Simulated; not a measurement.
# CHF₃ on several surfaces: where does it stick?

Plane-wave DFT, PBE+D3(BJ), scalar-relativistic PAW potentials, cutoff 420 eV, no spin-orbit coupling; no spin polarisation. One CHF₃ on the relaxed slab of each surface, relaxed from 2 starts; the lowest end is kept. E_ads counts from the clean slab and the free molecule, negative is bound, no zero-point or thermal terms.

| surface | area per molecule (Å²) | slab thickness (Å) |
| --- | --- | --- |
| Si (Fd-3m)(100), top plane Si in dimers | 59 | 6.8 |
| HfO₂ (Fm-3m)(110), top plane HfO2 | 36 | 5.4 |
| ZnO (P6_3mc)(100), top plane ZnO | 34 | 6.6 |
| W (Im-3m)(110), top plane W | 28 | 4.5 |

Q: Order the surfaces by binding, and say what becomes of the molecule.

A:
```csv
surface,E_ads (eV),ends as,lowest atom over the slab (Å)
"HfO₂ (Fm-3m)(110), top plane HfO2",-0.59,one piece,1.69
"ZnO (P6_3mc)(100), top plane ZnO",-0.45,one piece,1.80
"W (Im-3m)(110), top plane W",-0.25,one piece,3.09
"Si (Fd-3m)(100), top plane Si in dimers",-0.09,one piece,2.76
```

Q: What does that mean for selective growth or etching at 400 K?

A: Where it stays in one piece the residence time is τ = 10⁻¹³ s × exp(−E_ads/k_BT): HfO₂ (Fm-3m)(110), top plane HfO2 10^-6 s, ZnO (P6_3mc)(100), top plane ZnO 10^-7 s, W (Im-3m)(110), top plane W 10^-10 s, Si (Fd-3m)(100), top plane Si in dimers 10^-12 s. The spread of 0.50 eV between the strongest and the weakest surface is 15 k_BT, which favours HfO₂ (Fm-3m)(110), top plane HfO2. Selectivity in a process also hangs on barriers, coverage, defects and the groups that really cover the surface; few starts were tried, so lower ends can exist.

Spin-orbit coupling, left out, matters for the members with heavy elements. Spin was left out for W (Im-3m)(110), top plane W, where a magnetic state may lie lower. Slabs are thin, meshes coarse (errors of a tenth or two of an eV), and their faces ideal or simply closed, not reconstructed as in a reactor.

Cost: about 380 core-minutes for the runs cited, on Intel Xeon Platinum 8259CL (Skylake/Cascade Lake), Arm Neoverse V1, Intel Xeon 6975P-C (Granite Rapids) (shared hosts).